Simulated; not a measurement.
# Which way does MgCl2 + CdF2 ⇌ MgF2 + CdCl2 run?

Plane-wave DFT with scalar-relativistic PAW potentials, cutoff 420 eV, Γ-centred meshes chosen by cell and gap, Gaussian smearing with energies taken to zero width. Every cell was relaxed (cell and atoms) in a run of its own, within the symmetry of its start. Functional: PBE.

Total energies hold large constants for each element; a whole number of eV per atom of each element is taken off below, which cancels in a balanced reaction.

| compound | lowest structure computed | structures tried | V (Å³/atom) | gap on mesh (eV) | E (eV per formula unit, common shift removed) |
| --- | --- | --- | --- | --- | --- |
| MgCl2 | R-3m | 7 | 26.00 | 5.64 | -6.4123 |
| CdF2 | Fm-3m | 4 | 13.72 | 2.92 | -6.1692 |
| MgF2 | P4_2/mnm | 7 | 11.38 | 6.84 | -9.5552 |
| CdCl2 | R-3m | 3 | 29.75 | 3.65 | -4.7705 |

Problem. Work out the reaction energy at 0 K.

Solution. ΔE = E(MgF2) + E(CdCl2) − E(MgCl2) − E(CdF2) = -1.744 eV, or -168 kJ per mole of reaction (-291 meV/atom). The right side is lower: Mg takes F and Cd takes Cl. Pauling's electronegativities (Mg 1.31, Cd 1.69; Cl 3.16, F 3.98) would pair Mg with F, the most ionic bond; the result follows that. All four are computed as solids; where they are solids at ordinary conditions entropy changes little. A lower structure that wasn't tried would shift the value, and mixed crystals may lie lower than either side.

An odd mesh misses points on the zone edge, so a gap read on it can be too wide. Each cell of CdCl2, MgCl2 holds layers, and where no dispersion correction was added their binding is poorly described.

Cost: 4 timed runs behind this (PBE cell relaxation; inputs of 3 to 6 atoms) needed 5.2 to 22 s of wall time each, on 1 to 4 threads of various Arm Neoverse and Intel Xeon processors (where recorded). Launch command of the longest: `dft run input.yaml --threads 1 --pin off --max-ram 2560MiB --backend cpu --events-out ev --progress --plain --runs-dir out`. Some hosts were shared with other jobs. The program was a development build.
